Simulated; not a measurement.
GdTiGe

Level of theory: DFT, PBE+U (U_eff = 6 eV on Gd 4f), scalar-relativistic, collinear spin; plane waves to 420 eV with PAW datasets, 6×6×4 k-mesh, Gaussian smearing of 0.05 eV. The datasets are the program's generated set soft_2.

```
Gd Ti Ge
1.0
     4.07856    0.00000    0.00000
     0.00000    4.07856    0.00000
     0.00000    0.00000    7.78903
Gd Ti Ge
2 2 2
Cartesian
  2.0393 0.0000 5.0774
  0.0000 2.0393 2.7116
  0.0000 0.0000 0.0000
  2.0393 2.0393 0.0000
  2.0393 0.0000 1.8271
  0.0000 2.0393 5.9619
```

The chain of runs began from a cell as deposited in COD, expanded in volume.

Magnetic state: ferromagnetic, site spin moments Gd 7.24; Ti -0.44 μB.

The cell has space group P4/nmm (read at 0.01 Å). In it the stress is 0.01, 0.01, 0.01, 0.00, 0.00, 0.00 GPa and the largest force component 0.000 eV/Å. Each change below starts from this cell, without further relaxation. Stress is in GPa, positive in compression, in the order xx, yy, zz, yz, xz, xy; energies are counted from the cell above and are free energies with the smearing's entropy, which match forces and stress in a metal.

What happens when atom 4 (Ti) is moved by 0.20 Å along y?

The energy changes by 146.3 meV per cell, and the force on it along the shift is -1.515 eV/Å (−F/u = 7.57 eV/Å²). Stress: 0.33, 0.50, 0.55, 0.94, 0.00, 0.00.
| atom | Fx (eV/Å) | Fy | Fz |
| --- | --- | --- | --- |
| Gd1 | 0.000 | 0.141 | -0.054 |
| Gd2 | 0.000 | 0.083 | 0.044 |
| Ti3 | 0.000 | 0.647 | -0.034 |
| Ti4 | 0.000 | -1.515 | -0.126 |
| Ge5 | 0.000 | 0.509 | 0.177 |
| Ge6 | 0.000 | 0.135 | -0.007 |
In a harmonic crystal the energy would rise by −½F·u = ½ × 7.57 × 0.20² eV = 151.5 meV, close to the run's value; the rest is anharmonic or numerical.

All atoms and the cell are disturbed at random:
```xyz
6
Lattice="4.1351 0.0149 0.0095 0.0149 4.1492 -0.0186 0.0181 -0.0356 7.9266" Properties=species:S:1:pos:R:3 pbc="T T T"
Gd    2.0833   -0.0101    5.1300
Gd    0.0175    2.0707    2.8159
Ti   -0.0118   -0.0351   -0.0010
Ti    2.0488    2.0816   -0.0053
Ge    2.0851   -0.0009    1.8632
Ge    0.0385    2.0690    6.0366
```
Give the energy change, the stress and the forces.

135.7 meV per cell; stress -4.02, -4.23, -4.47, 0.65, -0.20, -0.34 GPa. Spin moments: Gd 7.26; Ti -0.50, -0.51 μB.
```
atom  Fx (eV/Å)      Fy      Fz
 Gd1      0.025   0.009   0.385
 Gd2     -0.001  -0.034  -0.528
 Ti3      0.069   0.263  -0.012
 Ti4      0.150  -0.076  -0.005
 Ge5     -0.119   0.017  -0.093
 Ge6     -0.125  -0.179   0.253
```

1 further change ended in another electronic state and is left out.

These numbers lack spin–orbit coupling. The run wasn't fully tested for a lower electronic state. Site moments are of spin, integrated over atomic spheres.

Displacing Ti within its square net meets a stiff restoring force, shared mainly by the other Ti and by Ge. The two Ge atoms respond very differently, 0.509 against 0.135 eV/Å along the shift, because the bonds from Ti to Ge5 have a component along y, while those to Ge6 lie in the plane perpendicular to it. The weaker response of Gd suggests that the Ti–Ge framework, with Ti–Ti d bonding in the net, carries most of this stiffness.

The Gd moment reflects a half-filled 4f shell plus a small parallel polarisation of the valence states, largely 5d. Hybridisation between Ti 3d and Gd 5d favours the opposite spin on Ti, so the order is strictly ferrimagnetic. The larger Ti moments in the expanded, distorted cell probably come from reduced d overlap. This tetragonal form of GdTiGe is known as an antiferromagnet, and the parallel Gd alignment computed here doesn't establish a different ground state.

Run times: 3 timed runs behind this (inputs of 6 atoms) took 56 s to 2 min of wall time each, on 4 threads of Arm Neoverse V1. Launch command: `dft run input.yaml --threads 4 --pin off --max-ram 8192MiB --backend cpu --events-out ev --progress --plain --runs-dir out`. The hosts were shared with other jobs. The program was a development build.
